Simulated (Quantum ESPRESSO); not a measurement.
## CuO under changes of volume

One of the cells (11.053 Å³/atom); the others are scaled copies at fixed shape and fractional positions:

```
Cu O
1.0
     1.99097   -2.15355    0.00000
     1.99097    2.15355    0.00000
     0.00000    0.00000    5.15593
Cu O
2 2
Direct
  0.50000 0.00000 0.00000
  0.00000 0.50000 0.50000
  0.50000 0.50000 0.25000
  0.50000 0.50000 0.75000
```

Measurements of this composition are mostly on another form, of space group No. 15.

- Program: Quantum ESPRESSO 7.5
- Functional: r2SCAN
- Potentials or basis: SG15 PBE 1.2
- Cutoff: 1197 eV
- Density cutoff: 4789 eV
- k mesh: 4 × 4 × 2
- Occupations: fermi-dirac, width 0.05 eV
- Spin: no spin polarisation

```tsv
volume (Å³/atom)	energy over the lowest point (meV/atom)	pressure (GPa)
10.390	6.25	6.1
10.611	0.48	2.1
10.832	0.00	-1.5
11.053	4.24	-4.7
11.274	?	?
11.496	24.76	-10.1
11.717	40.20	-12.4
```

Question: What does the run at 11.274 Å³/atom give?

Answer: Energy over the lowest point 12.64 meV/atom; pressure -7.6 GPa.

Worked out: A Birch-Murnaghan fit of order 3 (a polynomial in V^(-2/3)) to the other rows has its minimum at 10.74 Å³/atom with B0 = V·E''(V) = 173 GPa and B' = 4.7 at fixed shape and positions, which overstates the stiffness. It gives 12.61 meV/atom at 11.274 Å³/atom, against the run's 12.64, and -dE/dV = -7.5 GPa, against -7.6.

Energies are extrapolated to zero smearing.

Caveats: all runs use coarse meshes; the potentials were made for another functional, which shifts forces and pressure; the run has no spin polarisation.

Timing: 7 timed runs behind this (r2SCAN single point; inputs of 4 atoms) took 98 s to 1.9 min of wall time each (median 1.7 min), on 2 MPI ranks of Arm Neoverse V1. Launch command: `OMP_NUM_THREADS=1 mpirun -n 2 pw.x -nk 2 -in pw.in > pw.out`. The hosts were shared with other jobs, which can slow a run.
